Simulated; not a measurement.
A run of the program:

Contents of input.yaml:

```yaml
crystal:
  lattice:
    - [2.0360825463, 1.1755328062, 12.0049082522]
    - [-2.0360825463, 1.1755328062, 12.0049082522]
    - [0.0, -2.3510656124, 12.0049082522]
  atoms:
    - { symbol: Te, position: [0.88636525, 0.88636525, 0.88636525] }
    - { symbol: Te, position: [0.11363475, 0.11363475, 0.11363475] }
    - { symbol: Ge, position: [0.67776313, 0.67776313, 0.67776313] }
    - { symbol: Ge, position: [0.32223687, 0.32223687, 0.32223687] }
    - { symbol: Ga, position: [0.74540703, 0.74540703, 0.74540703] }
    - { symbol: Ga, position: [0.25459297, 0.25459297, 0.25459297] }
hamiltonian:
  xc: pbe
  pseudopotentials: { kind: paw }
  dispersion: d3bj
kpoints:
  mp_grid: { grid: [8, 8, 8] }
scf:
  occupations: { method: fermi_dirac, width: 0.05 }
output:
  forces: true
  stress: true
  write_density: true
  write_potential: true
  elf: true
  volumetric_format: npy
relax:
  f_tol: 0.01
  max_steps: 40
  cell: { stress_tol: 0.05 }
```

Potentials or basis: built-in PAW.

Launch:

```console
$ dft run input.yaml --threads 2 --pin off --max-ram 5632MiB --backend cpu --events-out ev --progress --plain --runs-dir out
```

Hardware: 2 threads of Arm Neoverse V1 (shared host).

How long does it take, and how much memory?

Run time: 110 s on 2 threads of Arm Neoverse V1 (shared host), peak memory 0.79 GiB. Counts: scf iterations 42, plane waves 3219, k points 65, bands 52, ion steps 6.
